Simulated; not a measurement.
**GdNi: single point with PBE**

Crystal: GdNi.

```
Gd Ni
1.0
     1.88900   -5.18250    0.00000
     1.88900    5.18250    0.00000
     0.00000    0.00000    4.22100
Gd Ni
2 2
Direct
  0.14000 0.86000 0.75000
  0.86000 0.14000 0.25000
  0.42800 0.57200 0.75000
  0.57200 0.42800 0.25000
```

```yaml
Program: an electronic-structure code
Task: single point
Functional: PBE
Potentials_or_basis: built-in PAW
Cutoff: "420 eV (not typed: the program's choice for these potentials)"
k_mesh: 8 × 8 × 6
Occupations: gaussian, width 0.022 eV
Spin: collinear spin, ferromagnetic start
Starting_moments: "[7.0, 7.0, 1.0, 1.0] μB"
```

```json
{
  "Pressure": "-0.2 GPa",
  "Largest force": "0.124 eV/Å",
  "Band gap on the k mesh": "none (metal or under the smearing width)",
  "Net moment": "14.48 μB per cell",
  "Absolute moment": "14.64 μB per cell",
  "Site moments": "Gd +7.00; Ni -0.03 μB"
}
```

Forces on the atoms (eV/Å):
```
Gd   0.000  0.124  0.000
Gd   0.000 -0.124  0.000
Ni   0.000 -0.023  0.000
Ni   0.000  0.023  0.000
```

Stress tensor (GPa, compression positive):
```
 0.10  0.00  0.00
 0.00 -0.21  0.00
 0.00  0.00 -0.38
```

Levels at points of the mesh, in eV from the Fermi level:
Spin up:
| k point | band 41 | band 42 | band 43 | band 44 | band 45 | band 46 |
| --- | --- | --- | --- | --- | --- | --- |
| (0.00, 0.00, 0.00) | -1.24 | -1.08 | 0.80 | 0.89 | 0.96 | 1.80 |
| (0.00, 0.00, -0.50) | -1.12 | -1.12 | 0.29 | 0.29 | 0.92 | 0.92 |
| (0.00, -0.50, 0.00) | -1.12 | -1.09 | -0.53 | -0.40 | 0.38 | 0.59 |
| (0.00, -0.50, -0.50) | -1.05 | -1.05 | 0.11 | 0.11 | 0.52 | 0.52 |
| (-0.50, -0.50, 0.00) | -1.29 | -1.19 | 0.28 | 0.80 | 0.94 | 1.97 |
| (-0.50, -0.50, -0.50) | -1.32 | -1.32 | -0.39 | -0.39 | 1.83 | 1.83 |
Spin down:
```tsv
k point	band 25	band 26	band 27	band 28	band 29	band 30	band 31	band 32	band 33	band 34
(0.00, 0.00, 0.00)	-1.37	-1.30	-1.24	-1.24	0.53	0.62	0.66	0.75	0.82	0.82
(0.00, 0.00, -0.50)	-1.36	-1.36	-1.13	-1.13	0.39	0.39	0.73	0.73	0.82	0.82
(0.00, -0.50, 0.00)	-1.44	-1.21	-1.18	-1.16	-0.27	0.05	0.13	0.50	0.75	0.77
(0.00, -0.50, -0.50)	-1.34	-1.34	-1.04	-1.04	0.34	0.34	0.58	0.58	0.81	0.81
(-0.50, -0.50, 0.00)	-1.45	-1.36	-1.33	-1.26	0.47	0.54	0.60	0.74	0.74	0.75
(-0.50, -0.50, -0.50)	-1.57	-1.57	-1.36	-1.36	-0.34	-0.34	0.76	0.76	0.76	0.76
```

It took 40 s on 2 threads of Arm Neoverse V1 (shared host), peak memory 0.81 GiB.

Caveat: spin-orbit coupling is left out, which moves the levels of the heavy elements; without U or exact exchange the f levels are misplaced, which can close gaps and shift moments and volumes. The state reached can hang on the start; a lower one may exist.
